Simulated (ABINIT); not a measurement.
Runs of ABINIT 10.8.3 (patched build) on YN. The structure is cubic, space group Fm-3m (No. 225). The conventional cell has a = 4.877 Å, b = 4.877 Å, c = 4.877 Å, α = 90.00°, β = 90.00°, γ = 90.00°. Y (site symmetry m-3m) is surrounded by 6 N at 2.44 Å. Around N (site symmetry m-3m) lie 6 Y at 2.44 Å. 

```tsv
task	level	potentials or basis	k mesh	cutoff (eV)	smearing	most SCF steps	fine-grid cutoff	gap on the mesh (eV)	pressure (GPa)
single point	PBE0	PseudoDojo NC SR PBE v0.4.1 standard	6 × 6 × 6	952	fixed	60	-	(d)	0.2
single point	PBE	PseudoDojo NC SR PBE v0.4.1 standard	6 × 6 × 6	952	fixed	-	-	0.16	2.6
band structure	TB-mBJ	JTH PAW LDA v2.0	9 × 9 × 9	844	fermi-dirac 0.05 eV	-	1442.2 eV	1.22	-
band structure	PBEsol	JTH PAW PBE v2.0	9 × 9 × 9	707	fermi-dirac 0.05 eV	-	1306.15 eV	0.16	-2.2
band structure	PBE	JTH PAW PBE v2.0	9 × 9 × 9	707	fermi-dirac 0.05 eV	-	1306.15 eV	(a)	2.9
band structure	LDA	JTH PAW LDA v2.0	9 × 9 × 9	707	fermi-dirac 0.05 eV	-	1306.15 eV	(c)	(b)
band structure	r2SCAN	JTH PAW PBE v2.0	9 × 9 × 9	844	fermi-dirac 0.05 eV	-	1442.2 eV	0.60	4.2
```

Alike in all rows: no spin polarisation; cell as given.

Fill in the values left out.

(a) 0.24; (b) -6.1; (c) 0.15; (d) 1.74.

Caveats: the PAW data sets were made with another functional, which shifts forces and pressure a little (some runs); the potentials were made for another functional, which shifts forces and pressure (some runs); the constant c of TB-mBJ comes from the pseudo density here, which moves gaps by up to 0.3 eV between sets of potentials (some runs).

A k mesh can miss the band edges, and the runs leave out spin-orbit coupling on Y.

Timing: 7 timed runs behind this (inputs of 2 atoms) took 3 s to 25 min of wall time each (median 66 s), on 1 to 8 threads or MPI ranks of Arm Neoverse V2 or Intel Xeon Platinum 8259CL (Skylake/Cascade Lake). Of these: PBE single point, 3 s on 8 MPI ranks; PBE band structure, 63 s on one thread; r2SCAN band structure, 5.4 min on one thread; PBE0 single point, 25 min on 8 MPI ranks. The times give a sense of scale, and aren't a controlled comparison. The hosts were shared with other jobs, which can slow a run.
